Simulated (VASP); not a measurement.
Here is a VASP 6.6.1 calculation.

The input INCAR:

```
SYSTEM = AlGaN2
PREC     = Accurate       ! precision mode
ENCUT    = 520            ! plane-wave cutoff, eV
EDIFF    = 1E-7           ! SCF threshold, eV
ISMEAR   = 0              ! smearing method
SIGMA    = 0.02           ! smearing width, eV
LREAL    = .False.        ! projectors in reciprocal space
LASPH    = .True.         ! aspherical terms in the spheres
NELM     = 100            ! most SCF steps
ALGO     = Normal         ! electronic algorithm
ISIF     = 2              ! what is computed and relaxed
LWAVE    = .False.        ! write WAVECAR
LCHARG   = .False.        ! write CHGCAR
GGA      = PE             ! functional
NBANDS   = 21             ! bands
```

Contents of KPOINTS:

```
regular mesh
0
Gamma
  10 10 6
  0 0 0
```

POSCAR

```
AlGaN2
1.0
    3.1623292389      0.0000000000      0.0000000000
    0.0000000000      3.1623292389      0.0000000000
    0.0000000000      0.0000000000      4.8521981677
Al Ga N
1 1 2
Direct
    0.5000000000      0.5000000000      0.5000000000
    0.0000000000      0.0000000000      0.0000000000
    0.5000000000      0.0000000000      0.7862168456
    0.0000000000      0.5000000000      0.2137831544
```

Potentials or basis: VASP PAW PBE potentials, release 64 (Al, Ga_d, N).

Run with:

```console
$ cat potpaw_PBE.64/Al/POTCAR potpaw_PBE.64/Ga_d/POTCAR potpaw_PBE.64/N/POTCAR > POTCAR
$ mpirun -np 1 vasp_std > vasp.out
```

Question: Predict the band gap on the k mesh.

Answer: 1.60 eV, direct.

Question: What does it give for the pressure?

Answer: -6.6 GPa.

Forces on the atoms (eV/Å):
```
Al   0.000  0.000  0.000
Ga   0.000  0.000  0.000
N    0.000  0.000 -4.513
N    0.000  0.000  4.513
```

Caveat: forces of over 1 eV/Å show positions far from the minimum, so gaps and moduli don't describe the material at rest.

Time and hardware: the PBE single point behind this (4 atoms in its input) needed 25 s of wall time on one MPI rank of Intel Xeon 6975P-C (Granite Rapids). The host was shared, so the time is rough.
